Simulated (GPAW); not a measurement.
# InAs: relaxation of cell and atoms with rSCAN

The system is InAs.

```
In As
1.0
     4.31140    0.00000    0.00000
    -2.15570    3.73378    0.00000
     0.00000    0.00000    7.08879
In As
2 2
Cartesian
  0.0000 2.4892 0.0042
  2.1557 1.2446 3.5486
  0.0000 2.4892 2.6577
  2.1557 1.2446 6.2021
```

Measurements of this composition are mostly on another form, of space group No. 216.

* Program: GPAW 26.7.0
* Task: relaxation of cell and atoms
* Functional: rSCAN
* Potentials or basis: GPAW PAW data sets (gpaw-data 1.2.1)
* Cutoff: 600 eV
* Basis: pw
* k mesh: 5 × 5 × 3
* Occupations: fermi-dirac, width 0.05 eV
* Spin: no spin polarisation
* Maxiter: 150
* Optimizer: BFGS
* Fmax: 0.01 eV/Å
* Max steps: 40
* Convergence: density=1e-06 energy=1e-06 eigenstates=1e-10

```
Relaxed volume                         : 28.46 Å³/atom
Relaxed cell                           : a = 4.309 Å, b = 4.309 Å, c = 7.080 Å, α = 90.00°, β = 90.00°, γ = 120.00°
Space group after relaxing (to 0.05 Å) : P6_3mc (No. 186)
Energy gained by relaxing              : 0.0 meV/atom
Ionic steps                            : 3
Pressure after relaxing                : 0.0 GPa
Largest force after relaxing           : 0.010 eV/Å
Band gap on the k mesh                 : 0.09 eV, direct
```

Forces in eV/Å, atoms in the order of the input:
```
In   0.000  0.000 -0.010
In   0.000  0.000 -0.010
As   0.000  0.000  0.010
As   0.000  0.000  0.010
```

Step by step:
```
step  energy change (eV)  largest force (eV/Å)  pressure (GPa)  volume (Å³)
   1              0.0000                0.0128           -0.16       114.11
   2              0.0000                0.0095           -0.14       114.08
   3             -0.0001                0.0099           -0.03       113.84
```

Final structure:
```
In As
1.0
     4.30896    0.00000    0.00000
    -2.15448    3.73167    0.00000
     0.00000    0.00000    7.08001
In As
2 2
Direct
  0.33333 0.66667 0.00076
  0.66667 0.33333 0.50076
  0.33333 0.66667 0.37474
  0.66667 0.33333 0.87474
```

Levels at points of the mesh, in eV from the valence-band top:
```tsv
k point	band 14	band 15	band 16	band 17	band 18	band 19	band 20	band 21	band 22	band 23
(0.00, 0.00, 0.00)	-1.05	-1.05	-0.14	0.00	0.00	0.09	1.00	4.05	4.05	4.37
```

Run time: 2.6 min on 1 thread of Intel(R) Xeon(R) 6975P-C (Granite Rapids) (shared host), peak memory 0.62 GiB.

Caveat: the real-space grid changes only in steps as the cell moves; the PAW data sets were made with another functional, which shifts forces and pressure a little; spin-orbit coupling is left out, which moves the levels of the heavy elements.
